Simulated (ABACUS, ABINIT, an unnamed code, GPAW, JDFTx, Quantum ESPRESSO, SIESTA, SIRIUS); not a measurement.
## One calculation of SrNbO3, 8 ways

```
CELL_PARAMETERS angstrom
4.06969 0.00000 0.00000
0.00000 4.06969 0.00000
0.00000 0.00000 4.06969
ATOMIC_POSITIONS crystal
Nb 0.00000 0.00000 0.00000
Sr 0.50000 0.50000 0.50000
O 0.50000 0.00000 0.00000
O 0.00000 0.00000 0.50000
O 0.00000 0.50000 0.00000
```

The cell comes from a database or a generator and needn't be the stable form of this composition.

Alike in all runs: task single point; functional PBEsol; k mesh 7 × 7 × 7; occupations fermi-dirac, width 0.05 eV; no spin polarisation; no spin-orbit coupling. Pressure is positive in compression and, in plane waves, holds the error of the finite cutoff.

```csv
program and potentials,plane-wave cutoff (eV),notes,pressure (GPa)
"SIRIUS, PseudoDojo 0.4.1 PBEsol standard (scalar relativistic)",1152,-,-7.01
"ABACUS, PseudoDojo NC SR 0.4.1 PBEsol standard, plane waves",1143,-,-7.02
"JDFTx, PseudoDojo-SR-PBEsol-0.4.1-standard with smoothed tails",1143,-,-7.03
"SIESTA, files PseudoDojo sr-pbesol-0.4.1-standard, DZP (energy shift 0.003 Ry; two zetas on semicore shells; d shell added on Sr)",-,atomic basis,-3.22
"unnamed code, all-electron LAPW, scalar-relativistic",-,-,-6.77
"Quantum ESPRESSO, GBRV 1.5 PBEsol",612,-,-6.78
"ABINIT, PseudoDojo NC SR PBEsol v0.4.1 standard",1143,-,-7.03
"GPAW, PAW data sets generated for this functional",800,-,-7.62
```

The pressure spans -7.62 (GPAW, PAW data sets generated for this functional) to -3.22 GPa (SIESTA, files PseudoDojo sr-pbesol-0.4.1-standard, DZP (energy shift 0.003 Ry; two zetas on semicore shells; d shell added on Sr)), with all-electron results at -6.77. The pressure on the cell as given of SIESTA, files PseudoDojo sr-pbesol-0.4.1-standard, DZP (energy shift 0.003 Ry; two zetas on semicore shells; d shell added on Sr) lies far from the others; the cause wasn't traced. Rows in atomic bases carry the error of their basis and grid, which can be large.

The functional is the same throughout but for its coding, so the spread measures potentials, basis and numerics; runs on potential files found faulty are left out.

Time and hardware: PBEsol single point in the unnamed code, 6.1 s on 4 threads. The hosts were shared, and the unnamed code was a development build. The version of Quantum ESPRESSO was 7.5.
